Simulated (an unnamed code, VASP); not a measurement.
## CsH: VASP beside the unnamed code

```
Cs H
1.0
     0.00000    3.18800    3.18800
     3.18800    0.00000    3.18800
     3.18800    3.18800    0.00000
Cs H
1 1
Direct
  0.00000 0.00000 0.00000
  0.50000 0.50000 0.50000
```

Alike in both runs: task single point; functional PBE; k mesh 6 × 6 × 6; occupations gaussian, width 0.1 eV; no spin polarisation.

```csv
,VASP,unnamed code
version,VASP 6.6.1,unnamed code
potentials or method,"VASP PAW PBE potentials, release 64 (Cs_sv, H)","scalar-relativistic, plane waves, PAW"
plane-wave cutoff (eV),520,420
valence electrons in the cell,10,10
```

|  | VASP | unnamed code | unnamed code less VASP |
| --- | --- | --- | --- |
| gap on the k mesh at the Fermi level (eV) | 2.31 | 2.33 | +0.017 |
| least direct gap on the mesh (eV) | 2.31 | 2.33 | +0.017 |
| pressure (GPa) | 0.3 | 0.3 | -0.02 |

Caveats: spin-orbit coupling is left out, which moves the levels of the heavy elements. A k mesh can miss the band edges. Expect the measured gap to be larger: semilocal functionals such as PBE lack the derivative discontinuity.

How long it took:

- unnamed code: 4.6 s of wall time on 1 thread of an AMD EPYC 7571, started by `dft run input.yaml --threads 1 --pin off --max-ram 2560MiB --backend cpu --events-out ev --progress --plain --runs-dir out`.

Each time is that of a single run on a host shared with other jobs, which can slow it. A run may also have computed things that aren't shown. The unnamed code was a development build. These times show the scale of the cost.
